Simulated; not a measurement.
**MgO2: the effect of functional**

Crystal: MgO2.

```
Mg O
1.0
     1.63623    0.94468    3.56251
    -1.63623    0.94468    3.56251
     0.00000   -1.88936    3.56251
Mg O
1 2
Direct
  0.00000 0.00000 0.00000
  0.57121 0.57121 0.57121
  0.42879 0.42879 0.42879
```

The cell comes from a database or a generator and needn't be the stable form of this composition.

The cell isn't the ideal one: volume scaled by 1.06.

Alike in all runs:

```yaml
Program: an electronic-structure code
Task: single point
Potentials_or_basis: all-electron LAPW, scalar-relativistic
Cutoff: 532 eV (chosen from the basis error)
Basis_error_allowed: 0.002 eV/atom
k_mesh: 10 × 10 × 10
Occupations: fermi-dirac, width 0.05 eV
Spin: no spin polarisation
```

| functional | gap on the mesh (eV) | pressure (GPa) | largest force (eV/Å) |
| --- | --- | --- | --- |
| LDA | 1.85 | -15.6 | 0.65 |
| PBEsol | ? | ? | ? |
| r2SCAN | 2.59 | -11.7 | 0.41 |

What does the run with functional PBEsol give?

gap on the mesh 1.90 eV; pressure -10.9 GPa; largest force 0.54 eV/Å.

A k mesh can miss the band edges.

Wall-clock times with 3 atoms in the input: PBEsol single point, 20 s; LDA single point, 20 s; r2SCAN single point, 22 s. They ran on 2 threads of Arm Neoverse V1. Each time covers all that its run computed. The hosts were shared with other jobs. The program was a development build.
